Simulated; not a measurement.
# CoGe (P2_13): further runs, part 2 of 2

The steps go on from the part before.

### Step 4. Single point, PBEsol, collinear spin, ferrimagnetic start

input.yaml

```yaml
crystal:
  lattice:
    - [4.57947466, 0.0, 0.0]
    - [0.0, 4.57947466, 0.0]
    - [0.0, 0.0, 4.57947466]
  atoms:
    - { symbol: Ge, position: [0.16019179, 0.33980821, 0.66019179] }
    - { symbol: Ge, position: [0.33980821, 0.66019179, 0.16019179] }
    - { symbol: Ge, position: [0.66019179, 0.16019179, 0.33980821] }
    - { symbol: Ge, position: [0.83980821, 0.83980821, 0.83980821] }
    - { symbol: Co, position: [0.86316938, 0.63683062, 0.36316938], spin: 2.0 }
    - { symbol: Co, position: [0.63683062, 0.36316938, 0.86316938], spin: -1.0 }
    - { symbol: Co, position: [0.36316938, 0.86316938, 0.63683062], spin: 2.0 }
    - { symbol: Co, position: [0.13683062, 0.13683062, 0.13683062], spin: -1.0 }
hamiltonian:
  xc: pbesol
  pseudopotentials: { kind: paw }
magnetization:
  spin_polarized: true
kpoints:
  mp_grid: { grid: [6, 6, 6] }
scf:
  occupations: { method: fermi_dirac, width: 0.05 }
output:
  forces: true
  stress: true
  eigenvalues: true
  write_density: true
  write_potential: true
  elf: true
  volumetric_format: npy
```

Potentials or basis: built-in PAW.

Run with:

```bash
> dft run input.yaml --threads 4 --pin off --max-ram 11264MiB --backend cpu --events-out ev --progress --plain --runs-dir out
```

The program printed:

```text
Warning: RAYON_NUM_THREADS=4 ignored (pool sized by the plan → 4); use --threads N
Engine: dft, aarch64-unknown-linux-gnu
Pseudopotentials: kind: paw
Pseudopotential: Ge, paw, valence charge 14, recommended cutoff 420 eV (normal), Ge.paw
Pseudopotential: Co, paw, valence charge 17, recommended cutoff 420 eV (normal), Co.paw
Functional definition: PBEsol
  exchange = pbesol_x
  correlation = pbesol_c
Crystal: 8 atoms, lattice volume = 96.039 Å³
Basis set: ecut = 420 eV, 1863 PW (Γ), exchange–correlation on 64×64×64 points (8 copies of the dense FFT grid, shifted against one another)
Bands: 78, of which v1, the nominal top of the filled ones, is band 62 counted from 1 (61 counted from 0)
Symmetry: 2 space group operations
[... 63 lines left out ...]
--- Forces (eV/Å), atoms counted from 1 ---
  atom   1  Ge     0.00271028    -0.00270954     0.00270204
  atom   2  Ge    -0.00271618     0.00271696     0.00272440
  atom   3  Ge     0.00271028     0.00270954    -0.00270204
  atom   4  Ge    -0.00271618    -0.00271696    -0.00272440
  atom   5  Co    -0.01853636     0.01854280    -0.01853078
  atom   6  Co     0.01853295    -0.01852641    -0.01853856
  atom   7  Co    -0.01853636    -0.01854280     0.01853078
  atom   8  Co     0.01853295     0.01852641     0.01853856
  max |Σ_I F_I| component: 1.86e-5 eV/Å
--- Stress (GPa, compression-positive) ---
       -1.239883       0.000000       0.000000
        0.000000      -1.239883       0.000002
        0.000000       0.000002      -1.239883
  P = ⅓ Tr σ = -1.2399 GPa (-12.399 kbar)
--- Band table (eV; the first three rows and the last of 160) ---
  k-point 0 ↑: bands = ["-76.6951", "-76.6874", "-76.6874", "-76.6874", "-40.2116", "-40.2116", "-40.2116", "-40.1819", "-40.1536", "-40.1536", "-40.1536", "-40.1268", "-40.1268", "-40.1158", "-40.1158", "-40.1158", "-7.1337", "-7.1337", "-7.1337", "-7.0905", "-7.0905", "-7.0905", "-7.0672", "-7.0672", "-7.0672", "-7.0388", "-7.0384", "-7.0384", "-7.0095", "-7.0095", "-7.0095", "-6.9939", "-6.9939", "-6.9780", "-6.9780", "-6.9780", "3.7338", "8.9717", "8.9717", "8.9717", "12.3981", "12.3981", "12.3981", "14.2073", "14.2073", "14.2073", "14.6343", "14.8784", "14.8784", "15.1575", "15.1575", "15.1575", "15.6752", "15.6752", "15.6752", "16.9185", "16.9185", "16.9185", "16.9931", "16.9931", "17.6184", "17.6184", "17.6184", "19.5614", "19.5615", "19.5615", "20.5227", "20.5227", "21.1905", "21.1905", "21.1905", "22.4843", "23.9471", "23.9471", "23.9471", "26.5882", "26.6788", "26.6788"]
  k-point 1 ↑: bands = ["-76.6947", "-76.6887", "-76.6873", "-76.6866", "-40.2150", "-40.2123", "-40.2064", "-40.1834", "-40.1590", "-40.1554", "-40.1462", "-40.1263", "-40.1249", "-40.1174", "-40.1173", "-40.1151", "-7.1357", "-7.1321", "-7.1321", "-7.0938", "-7.0874", "-7.0855", "-7.0720", "-7.0707", "-7.0563", "-7.0462", "-7.0398", "-7.0308", "-7.0190", "-7.0145", "-7.0056", "-7.0002", "-6.9943", "-6.9869", "-6.9706", "-6.9672", "3.9293", "7.8996", "9.1027", "9.6951", "11.8442", "12.5214", "13.2075", "13.4015", "13.7745", "14.5415", "14.8981", "14.9218", "15.0664", "15.1383", "15.2103", "15.2147", "15.5804", "15.6192", "15.8739", "16.7274", "16.7822", "16.9481", "17.0002", "17.1131", "17.4440", "17.5571", "18.0447", "18.9829", "19.2507", "19.6774", "19.7414", "20.7687", "21.4291", "21.4612", "21.6525", "23.1140", "23.2886", "24.7212", "25.0675", "25.3628", "25.5294", "26.2497"]
  k-point 2 ↑: bands = ["-76.6936", "-76.6903", "-76.6870", "-76.6864", "-40.2162", "-40.2139", "-40.2000", "-40.1874", "-40.1616", "-40.1588", "-40.1379", "-40.1258", "-40.1212", "-40.1208", "-40.1194", "-40.1157", "-7.1348", "-7.1294", "-7.1276", "-7.1057", "-7.0860", "-7.0772", "-7.0747", "-7.0617", "-7.0576", "-7.0452", "-7.0434", "-7.0277", "-7.0265", "-7.0171", "-7.0091", "-7.0057", "-6.9991", "-6.9947", "-6.9604", "-6.9584", "4.5065", "6.6211", "9.4668", "10.0931", "11.7781", "12.7207", "12.7608", "13.0427", "14.0201", "14.2748", "14.8701", "15.0076", "15.1715", "15.2301", "15.2744", "15.3614", "15.4443", "15.8521", "15.9136", "16.4122", "16.7324", "16.8520", "17.0356", "17.1057", "17.3426", "17.3990", "18.5696", "18.7022", "18.8815", "19.0235", "20.0375", "21.1934", "21.7914", "21.8208", "22.5290", "22.9016", "22.9659", "24.0635", "24.5874", "25.4534", "26.4225", "26.8665"]
  k-point 79 ↓: bands = ["-76.6893", "-76.6893", "-76.6893", "-76.6893", "-40.2063", "-40.2063", "-40.2062", "-40.2062", "-40.1485", "-40.1485", "-40.1485", "-40.1485", "-40.1151", "-40.1151", "-40.1151", "-40.1151", "-7.1038", "-7.1038", "-7.1038", "-7.1038", "-7.1037", "-7.1037", "-7.1037", "-7.1037", "-7.0321", "-7.0321", "-7.0321", "-7.0321", "-7.0150", "-7.0150", "-7.0150", "-7.0150", "-6.9824", "-6.9824", "-6.9824", "-6.9824", "7.6932", "7.6932", "7.6932", "7.6932", "10.9273", "10.9273", "10.9273", "10.9273", "15.0964", "15.0964", "15.0964", "15.0964", "15.1052", "15.1052", "15.1052", "15.1052", "16.5235", "16.5235", "16.5235", "16.5235", "16.6704", "16.6704", "16.6704", "16.6704", "17.4559", "17.4559", "17.4559", "17.4559", "22.2762", "22.2762", "22.2762", "22.2762", "23.2614", "23.2614", "23.2614", "23.2614", "26.0712", "26.0712", "26.0712", "26.0712", "27.5580", "27.5580"]
```

v_z.tsv:

```text
# z_ang	v_es[eV]	v_tot_up[eV]	v_tot_dn[eV]
# format = dft-planar-average/11
# xc	pbesol
# density_cutoff_ev	1680
# datasets	Ge=:simpson_from_first_knot:soft:shift=-1170623	Co=:simpson_from_first_knot:soft:shift=-648408
# lattice	4.579474660	0.000000000	0.000000000
# lattice	0.000000000	4.579474660	0.000000000
# lattice	0.000000000	0.000000000	4.579474660
# sites	8
# site	32	0.733594243	1.556143087	3.023331573
# site	32	1.556143087	3.023331573	0.733594243
# site	32	3.023331573	0.733594243	1.556143087
# site	32	3.845880417	3.845880417	3.845880417
# site	27	3.952862303	2.916349687	1.663124973
# site	27	2.916349687	1.663124973	3.952862303
# site	27	1.663124973	3.952862303	2.916349687
# site	27	0.626612357	0.626612357	0.626612357
0.000000	1.066114e1	-1.175198e0	-1.175197e0
0.143109	1.039897e1	-1.557470e0	-1.557470e0
0.286217	9.613499e0	-2.668124e0	-2.668124e0
0.429326	8.530445e0	-4.154224e0	-4.154224e0
0.572434	7.513089e0	-5.488617e0	-5.488617e0
0.715543	6.638816e0	-6.539713e0	-6.539714e0
[... 24 lines left out ...]
4.293257	9.613499e0	-2.668124e0	-2.668124e0
4.436366	1.039897e1	-1.557470e0	-1.557470e0
```

It took 2.5 min on 4 threads of Arm Neoverse V2, shared host; peak memory 1.4 GiB.

Results:

| Item | Value |
| --- | --- |
| Free energy | -37388.3374 eV |
| Pressure | -1.2 GPa |
| Largest force | 0.032 eV/Å |
| Band gap on the k mesh | none (metal or under the smearing width) |
| Net moment | 0.00 μB per cell |
| Absolute moment | 0.00 μB per cell |

Forces in eV/Å, atoms in the order of the input:
```
Ge   0.003 -0.003  0.003
Ge  -0.003  0.003  0.003
Ge   0.003  0.003 -0.003
Ge  -0.003 -0.003 -0.003
Co  -0.019  0.019 -0.019
Co   0.019 -0.019 -0.019
Co  -0.019 -0.019  0.019
Co   0.019  0.019  0.019
```

Caveat: the starting moments collapsed, and a magnetic state may lie lower; the PAW data sets come from PBE, with cores solved anew for the run's functional, which leaves a small shift of forces and pressure; the starting moments weren't kept.

### Step 5. Single point, PBEsol, collinear spin, ferromagnetic start

input.yaml

```yaml
crystal:
  lattice:
    - [4.57947466, 0.0, 0.0]
    - [0.0, 4.57947466, 0.0]
    - [0.0, 0.0, 4.57947466]
  atoms:
    - { symbol: Ge, position: [0.16019179, 0.33980821, 0.66019179] }
    - { symbol: Ge, position: [0.33980821, 0.66019179, 0.16019179] }
    - { symbol: Ge, position: [0.66019179, 0.16019179, 0.33980821] }
    - { symbol: Ge, position: [0.83980821, 0.83980821, 0.83980821] }
    - { symbol: Co, position: [0.86316938, 0.63683062, 0.36316938], spin: 3.5 }
    - { symbol: Co, position: [0.63683062, 0.36316938, 0.86316938], spin: 3.5 }
    - { symbol: Co, position: [0.36316938, 0.86316938, 0.63683062], spin: 3.5 }
    - { symbol: Co, position: [0.13683062, 0.13683062, 0.13683062], spin: 3.5 }
hamiltonian:
  xc: pbesol
  pseudopotentials: { kind: paw }
magnetization:
  spin_polarized: true
kpoints:
  mp_grid: { grid: [6, 6, 6] }
scf:
  occupations: { method: fermi_dirac, width: 0.05 }
output:
  forces: true
  stress: true
  eigenvalues: true
```

Potentials or basis: built-in PAW.

Run with:

```bash
> dft run input.yaml --threads 4 --pin off --max-ram 11264MiB --backend cpu --events-out ev --progress --plain --runs-dir out
```

The program printed:

```text
Warning: where an SCF of this run starts from atoms to list the orders of its open shells, Co (sites 4, 5, 6, 7, from 0) starts with 3.00 μB on its 3d shell, in the place of the 3.50 μB that the deck gives it: its open shells can hold no more by Hund's first rule. To start from spheres of the given moment, type scf.initial_density.shell_occupations: []
Warning: RAYON_NUM_THREADS=4 ignored (pool sized by the plan → 4); use --threads N
[... 7 set-up lines as earlier in the session ...]
[... 72 lines left out ...]
  atom   6  Co     0.01853528    -0.01853528    -0.01853528
  atom   7  Co    -0.01853528    -0.01853528     0.01853528
  atom   8  Co     0.01853528     0.01853528     0.01853528
  max |Σ_I F_I| component: 9.02e-17 eV/Å
--- Stress (GPa, compression-positive) ---
       -1.239920      -0.000000       0.000000
       -0.000000      -1.239920       0.000000
        0.000000       0.000000      -1.239920
  P = ⅓ Tr σ = -1.2399 GPa (-12.399 kbar)
--- Band table (eV; the first three rows and the last of 48) ---
  k-point 0 ↑: bands = ["-76.6951", "-76.6874", "-76.6874", "-76.6874", "-40.2116", "-40.2116", "-40.2116", "-40.1819", "-40.1536", "-40.1536", "-40.1536", "-40.1267", "-40.1267", "-40.1158", "-40.1158", "-40.1158", "-7.1337", "-7.1337", "-7.1337", "-7.0905", "-7.0905", "-7.0905", "-7.0672", "-7.0672", "-7.0672", "-7.0388", "-7.0384", "-7.0384", "-7.0095", "-7.0095", "-7.0095", "-6.9939", "-6.9939", "-6.9780", "-6.9780", "-6.9780", "3.7338", "8.9717", "8.9717", "8.9717", "12.3981", "12.3981", "12.3981", "14.2073", "14.2073", "14.2073", "14.6343", "14.8784", "14.8784", "15.1575", "15.1575", "15.1575", "15.6752", "15.6752", "15.6752", "16.9185", "16.9185", "16.9185", "16.9931", "16.9931", "17.6184", "17.6184", "17.6184", "19.5615", "19.5615", "19.5615", "20.5227", "20.5227", "21.1905", "21.1905", "21.1905", "22.4843", "23.9471", "23.9471", "23.9471", "26.5882", "26.6788", "26.6788", "26.6788", "27.9844", "27.9844", "27.9844", "28.1692"]
  k-point 1 ↑: bands = ["-76.6947", "-76.6887", "-76.6873", "-76.6866", "-40.2150", "-40.2123", "-40.2064", "-40.1834", "-40.1590", "-40.1554", "-40.1462", "-40.1263", "-40.1249", "-40.1173", "-40.1173", "-40.1151", "-7.1357", "-7.1321", "-7.1321", "-7.0938", "-7.0875", "-7.0855", "-7.0720", "-7.0707", "-7.0563", "-7.0462", "-7.0398", "-7.0308", "-7.0190", "-7.0145", "-7.0056", "-7.0002", "-6.9943", "-6.9869", "-6.9706", "-6.9672", "3.9293", "7.8996", "9.1027", "9.6951", "11.8442", "12.5214", "13.2075", "13.4015", "13.7745", "14.5415", "14.8981", "14.9218", "15.0664", "15.1383", "15.2103", "15.2147", "15.5804", "15.6192", "15.8739", "16.7275", "16.7822", "16.9481", "17.0002", "17.1131", "17.4440", "17.5571", "18.0447", "18.9830", "19.2507", "19.6774", "19.7414", "20.7687", "21.4291", "21.4612", "21.6525", "23.1140", "23.2886", "24.7212", "25.0675", "25.3628", "25.5294", "26.2497", "26.2547", "28.3737", "29.4769", "29.6777", "29.6902"]
  k-point 2 ↑: bands = ["-76.6936", "-76.6903", "-76.6869", "-76.6864", "-40.2162", "-40.2139", "-40.2000", "-40.1874", "-40.1616", "-40.1588", "-40.1379", "-40.1258", "-40.1212", "-40.1208", "-40.1193", "-40.1157", "-7.1348", "-7.1294", "-7.1276", "-7.1057", "-7.0860", "-7.0772", "-7.0747", "-7.0617", "-7.0576", "-7.0452", "-7.0434", "-7.0277", "-7.0265", "-7.0171", "-7.0091", "-7.0057", "-6.9991", "-6.9947", "-6.9604", "-6.9584", "4.5065", "6.6211", "9.4668", "10.0931", "11.7781", "12.7207", "12.7608", "13.0427", "14.0201", "14.2748", "14.8701", "15.0076", "15.1716", "15.2301", "15.2744", "15.3614", "15.4443", "15.8521", "15.9136", "16.4122", "16.7324", "16.8520", "17.0356", "17.1057", "17.3426", "17.3990", "18.5696", "18.7022", "18.8815", "19.0235", "20.0375", "21.1934", "21.7914", "21.8208", "22.5290", "22.9016", "22.9659", "24.0635", "24.5874", "25.4534", "26.4225", "26.8665", "27.2193", "28.4541", "29.3290", "30.9517", "32.0855"]
  k-point 23 ↓: bands = ["-76.6893", "-76.6893", "-76.6893", "-76.6893", "-40.2062", "-40.2062", "-40.2062", "-40.2062", "-40.1485", "-40.1485", "-40.1485", "-40.1485", "-40.1151", "-40.1151", "-40.1151", "-40.1151", "-7.1038", "-7.1038", "-7.1038", "-7.1038", "-7.1037", "-7.1037", "-7.1037", "-7.1037", "-7.0321", "-7.0321", "-7.0321", "-7.0321", "-7.0150", "-7.0150", "-7.0150", "-7.0150", "-6.9824", "-6.9824", "-6.9824", "-6.9824", "7.6932", "7.6932", "7.6932", "7.6932", "10.9273", "10.9273", "10.9273", "10.9273", "15.0964", "15.0964", "15.0964", "15.0964", "15.1052", "15.1052", "15.1052", "15.1052", "16.5235", "16.5235", "16.5235", "16.5235", "16.6704", "16.6704", "16.6704", "16.6704", "17.4559", "17.4559", "17.4559", "17.4559", "22.2762", "22.2762", "22.2762", "22.2762", "23.2614", "23.2614", "23.2614", "23.2614", "26.0712", "26.0712", "26.0712", "26.0712", "27.5580", "27.5580", "27.5580", "27.5580", "27.9757", "27.9757", "27.9757"]
```

It took 16 s on 4 threads of Arm Neoverse V2, shared host; peak memory 0.62 GiB.

What came out:

* Free energy: -37388.3374 eV
* Pressure: -1.2 GPa
* Largest force: 0.032 eV/Å
* Band gap on the k mesh: none (metal or under the smearing width)
* Net moment: 0.00 μB per cell
* Absolute moment: 0.00 μB per cell

Forces in eV/Å, atoms in the order of the input:
```
Ge   0.003 -0.003  0.003
Ge  -0.003  0.003  0.003
Ge   0.003  0.003 -0.003
Ge  -0.003 -0.003 -0.003
Co  -0.019  0.019 -0.019
Co   0.019 -0.019 -0.019
Co  -0.019 -0.019  0.019
Co   0.019  0.019  0.019
```

Levels at points of the mesh, in eV from the Fermi level:
Spin up:
```csv
k point,band 58,band 59,band 60,band 61,band 62,band 63,band 64,band 65,band 66,band 67
"(0.00, 0.00, 0.00)",-0.78,-0.71,-0.71,-0.08,-0.08,-0.08,1.86,1.86,1.86,2.82
"(0.00, 0.00, -0.50)",-0.93,-0.60,-0.60,-0.43,-0.43,0.94,0.94,1.00,1.00,3.76
"(0.00, -0.50, -0.50)",-1.37,-0.90,-0.90,-0.03,-0.03,0.35,0.35,1.50,1.50,2.18
"(-0.50, -0.50, -0.50)",-1.03,-1.03,-1.03,-0.25,-0.25,-0.25,-0.25,4.58,4.58,4.58
```
Spin down:
```
              k point  band 60  band 61  band 62  band 63  band 64  band 65
   (0.00, 0.00, 0.00)    -0.71    -0.08    -0.08    -0.08     1.86     1.86
  (0.00, 0.00, -0.50)    -0.60    -0.43    -0.43     0.94     0.94     1.00
 (0.00, -0.50, -0.50)    -0.90    -0.03    -0.03     0.35     0.35     1.50
(-0.50, -0.50, -0.50)    -1.03    -0.25    -0.25    -0.25    -0.25     4.58
```

Caveat: the starting moments collapsed, and a magnetic state may lie lower; the PAW data sets come from PBE, with cores solved anew for the run's functional, which leaves a small shift of forces and pressure; the starting moments weren't kept.
